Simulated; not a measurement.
# Band structure of HfTc

```
Hf Tc
1.0
     3.27000    0.00000    0.00000
     0.00000    3.27000    0.00000
     0.00000    0.00000    3.27000
Hf Tc
1 1
Cartesian
  0.0000 0.0000 0.0000
  1.6350 1.6350 1.6350
```

Atoms are numbered in the order listed.

The cell is COD entry 1523439, as deposited and not checked against the literature; nothing was relaxed.

Spin polarisation is left out, and whether a magnetic state lies lower isn't shown here.

No spin–orbit coupling, which matters for the heavy atoms here.

These are results of DFT, PBE, all-electron LAPW, scalar-relativistic, not measurements.

Sampling and basis: a Γ-centred 13×13×13 k mesh, Fermi–Dirac smearing of 0.05 eV, basis error target 0.5 meV/atom, no spin polarisation.

Points in fractions of the reciprocal vectors of this cell: Γ (0, 0, 0), X (0, 0.5, 0), M (0.5, 0.5, 0), R (0.5, 0.5, 0.5). The path joins them by straight lines in the order Γ–X–M–Γ–R–X–R–M; legs that retrace an earlier one aren't tabulated. Energies are in eV from the Fermi level.

Problem. Metal or insulator at this level of theory?

Solution. No gap opens: metallic or semimetallic.

Problem. Tabulate bands 33 to 39, counted from the lowest band of the run, along the path.

Solution. 
```json
{"k (1/Å)": "0.00", "point": "Γ", "band 33": "-3.81", "band 34": "-3.81", "band 35": "-0.21", "band 36": "-0.21", "band 37": "-0.21", "band 38": "3.35", "band 39": "3.35"}
{"k (1/Å)": "0.14", "point": "", "band 33": "-3.76", "band 34": "-3.73", "band 35": "-0.22", "band 36": "-0.22", "band 37": "-0.17", "band 38": "3.21", "band 39": "3.40"}
{"k (1/Å)": "0.27", "point": "", "band 33": "-3.59", "band 34": "-3.49", "band 35": "-0.26", "band 36": "-0.26", "band 37": "-0.07", "band 38": "2.80", "band 39": "3.51"}
{"k (1/Å)": "0.41", "point": "", "band 33": "-3.33", "band 34": "-3.16", "band 35": "-0.30", "band 36": "-0.30", "band 37": "0.09", "band 38": "2.21", "band 39": "3.62"}
{"k (1/Å)": "0.55", "point": "", "band 33": "-2.97", "band 34": "-2.81", "band 35": "-0.33", "band 36": "-0.33", "band 37": "0.29", "band 38": "1.53", "band 39": "3.47"}
{"k (1/Å)": "0.69", "point": "", "band 33": "-2.60", "band 34": "-2.54", "band 35": "-0.34", "band 36": "-0.34", "band 37": "0.48", "band 38": "0.83", "band 39": "2.86"}
{"k (1/Å)": "0.82", "point": "", "band 33": "-2.65", "band 34": "-2.13", "band 35": "-0.33", "band 36": "-0.33", "band 37": "0.23", "band 38": "0.64", "band 39": "2.47"}
{"k (1/Å)": "0.96", "point": "X", "band 33": "-2.90", "band 34": "-1.92", "band 35": "-0.33", "band 36": "-0.33", "band 37": "-0.04", "band 38": "0.70", "band 39": "2.34"}
{"k (1/Å)": "1.10", "point": "", "band 33": "-2.89", "band 34": "-1.91", "band 35": "-0.61", "band 36": "-0.43", "band 37": "0.36", "band 38": "0.45", "band 39": "2.22"}
{"k (1/Å)": "1.24", "point": "", "band 33": "-2.95", "band 34": "-1.76", "band 35": "-0.70", "band 36": "-0.68", "band 37": "-0.23", "band 38": "1.16", "band 39": "2.11"}
{"k (1/Å)": "1.37", "point": "", "band 33": "-3.16", "band 34": "-1.34", "band 35": "-1.05", "band 36": "-0.80", "band 37": "-0.35", "band 38": "1.93", "band 39": "2.05"}
{"k (1/Å)": "1.51", "point": "", "band 33": "-3.44", "band 34": "-1.38", "band 35": "-1.27", "band 36": "-0.68", "band 37": "0.29", "band 38": "2.05", "band 39": "2.70"}
{"k (1/Å)": "1.65", "point": "", "band 33": "-3.68", "band 34": "-1.66", "band 35": "-1.62", "band 36": "0.14", "band 37": "1.07", "band 38": "2.08", "band 39": "3.31"}
{"k (1/Å)": "1.78", "point": "", "band 33": "-3.84", "band 34": "-1.84", "band 35": "-1.83", "band 36": "1.03", "band 37": "1.75", "band 38": "2.10", "band 39": "2.78"}
{"k (1/Å)": "1.92", "point": "M", "band 33": "-3.90", "band 34": "-1.90", "band 35": "-1.90", "band 36": "1.75", "band 37": "2.05", "band 38": "2.05", "band 39": "2.24"}
{"k (1/Å)": "2.12", "point": "", "band 33": "-3.78", "band 34": "-1.83", "band 35": "-1.71", "band 36": "0.75", "band 37": "1.21", "band 38": "2.47", "band 39": "2.81"}
{"k (1/Å)": "2.31", "point": "", "band 33": "-3.38", "band 34": "-1.62", "band 35": "-1.17", "band 36": "-0.43", "band 37": "0.11", "band 38": "2.23", "band 39": "3.23"}
{"k (1/Å)": "2.50", "point": "", "band 33": "-3.00", "band 34": "-1.53", "band 35": "-1.30", "band 36": "-0.58", "band 37": "-0.39", "band 38": "2.03", "band 39": "2.87"}
{"k (1/Å)": "2.70", "point": "", "band 33": "-3.02", "band 34": "-2.48", "band 35": "-0.93", "band 36": "-0.60", "band 37": "0.23", "band 38": "2.54", "band 39": "2.79"}
{"k (1/Å)": "2.89", "point": "", "band 33": "-3.37", "band 34": "-3.20", "band 35": "-0.57", "band 36": "-0.38", "band 37": "0.22", "band 38": "2.84", "band 39": "3.36"}
{"k (1/Å)": "3.09", "point": "", "band 33": "-3.69", "band 34": "-3.66", "band 35": "-0.30", "band 36": "-0.24", "band 37": "-0.07", "band 38": "3.17", "band 39": "3.35"}
{"k (1/Å)": "3.28", "point": "Γ", "band 33": "-3.81", "band 34": "-3.81", "band 35": "-0.21", "band 36": "-0.21", "band 37": "-0.21", "band 38": "3.35", "band 39": "3.35"}
{"k (1/Å)": "3.52", "point": "", "band 33": "-3.61", "band 34": "-3.61", "band 35": "-0.32", "band 36": "-0.32", "band 37": "0.01", "band 38": "3.23", "band 39": "3.23"}
{"k (1/Å)": "3.76", "point": "", "band 33": "-3.04", "band 34": "-3.04", "band 35": "-0.68", "band 36": "-0.68", "band 37": "0.19", "band 38": "3.11", "band 39": "3.11"}
{"k (1/Å)": "3.99", "point": "", "band 33": "-2.26", "band 34": "-2.26", "band 35": "-1.19", "band 36": "-1.19", "band 37": "-0.92", "band 38": "3.24", "band 39": "3.24"}
{"k (1/Å)": "4.23", "point": "", "band 33": "-1.97", "band 34": "-1.61", "band 35": "-1.61", "band 36": "-1.51", "band 37": "-1.51", "band 38": "3.08", "band 39": "3.08"}
{"k (1/Å)": "4.47", "point": "", "band 33": "-1.81", "band 34": "-1.81", "band 35": "-1.57", "band 36": "-1.01", "band 37": "-1.01", "band 38": "2.50", "band 39": "2.50"}
{"k (1/Å)": "4.71", "point": "", "band 33": "-1.81", "band 34": "-1.81", "band 35": "-0.87", "band 36": "-0.82", "band 37": "-0.82", "band 38": "2.02", "band 39": "2.02"}
{"k (1/Å)": "4.94", "point": "R", "band 33": "-1.75", "band 34": "-1.75", "band 35": "-0.80", "band 36": "-0.80", "band 37": "-0.80", "band 38": "1.84", "band 39": "1.84"}
{"k (1/Å)": "5.14", "point": "", "band 33": "-1.87", "band 34": "-1.76", "band 35": "-0.95", "band 36": "-0.87", "band 37": "-0.57", "band 38": "1.89", "band 39": "2.01"}
{"k (1/Å)": "5.33", "point": "", "band 33": "-2.14", "band 34": "-1.77", "band 35": "-1.26", "band 36": "-1.02", "band 37": "-0.29", "band 38": "2.01", "band 39": "2.38"}
{"k (1/Å)": "5.53", "point": "", "band 33": "-2.42", "band 34": "-1.73", "band 35": "-1.57", "band 36": "-1.10", "band 37": "-0.20", "band 38": "2.16", "band 39": "2.66"}
{"k (1/Å)": "5.72", "point": "", "band 33": "-2.63", "band 34": "-1.78", "band 35": "-1.60", "band 36": "-0.99", "band 37": "-0.27", "band 38": "2.30", "band 39": "2.73"}
{"k (1/Å)": "5.91", "point": "", "band 33": "-2.77", "band 34": "-1.89", "band 35": "-1.32", "band 36": "-0.58", "band 37": "-0.34", "band 38": "1.74", "band 39": "2.41"}
{"k (1/Å)": "6.11", "point": "", "band 33": "-2.86", "band 34": "-1.92", "band 35": "-0.86", "band 36": "-0.35", "band 37": "0.14", "band 38": "0.70", "band 39": "2.42"}
{"k (1/Å)": "6.30", "point": "X", "band 33": "-2.90", "band 34": "-1.92", "band 35": "-0.33", "band 36": "-0.33", "band 37": "-0.04", "band 38": "0.70", "band 39": "2.34"}
{"k (1/Å)": "7.66", "point": "R", "band 33": "-1.75", "band 34": "-1.75", "band 35": "-0.80", "band 36": "-0.80", "band 37": "-0.80", "band 38": "1.84", "band 39": "1.84"}
{"k (1/Å)": "7.80", "point": "", "band 33": "-1.81", "band 34": "-1.81", "band 35": "-1.06", "band 36": "-0.65", "band 37": "-0.65", "band 38": "1.83", "band 39": "1.95"}
{"k (1/Å)": "7.94", "point": "", "band 33": "-1.89", "band 34": "-1.89", "band 35": "-1.67", "band 36": "-0.27", "band 37": "-0.27", "band 38": "1.82", "band 39": "2.14"}
{"k (1/Å)": "8.07", "point": "", "band 33": "-2.36", "band 34": "-1.94", "band 35": "-1.94", "band 36": "0.24", "band 37": "0.24", "band 38": "1.80", "band 39": "2.25"}
{"k (1/Å)": "8.21", "point": "", "band 33": "-2.99", "band 34": "-1.95", "band 35": "-1.95", "band 36": "0.82", "band 37": "0.82", "band 38": "1.78", "band 39": "2.28"}
{"k (1/Å)": "8.35", "point": "", "band 33": "-3.49", "band 34": "-1.93", "band 35": "-1.93", "band 36": "1.40", "band 37": "1.40", "band 38": "1.77", "band 39": "2.27"}
{"k (1/Å)": "8.49", "point": "", "band 33": "-3.80", "band 34": "-1.91", "band 35": "-1.91", "band 36": "1.75", "band 37": "1.86", "band 38": "1.86", "band 39": "2.25"}
{"k (1/Å)": "8.62", "point": "M", "band 33": "-3.90", "band 34": "-1.90", "band 35": "-1.90", "band 36": "1.75", "band 37": "2.05", "band 38": "2.05", "band 39": "2.24"}
```

The run behind this (2 atoms in its input) took 79 s of wall time on one thread of AMD EPYC 7R43 (Zen 3), with a peak memory of 0.6 GiB. Launch command: `dft run input.yaml --threads 1 --pin off --max-ram 2048MiB --backend cpu --events-out ev --progress --plain --runs-dir out`. The host was shared, and the program was a development build.
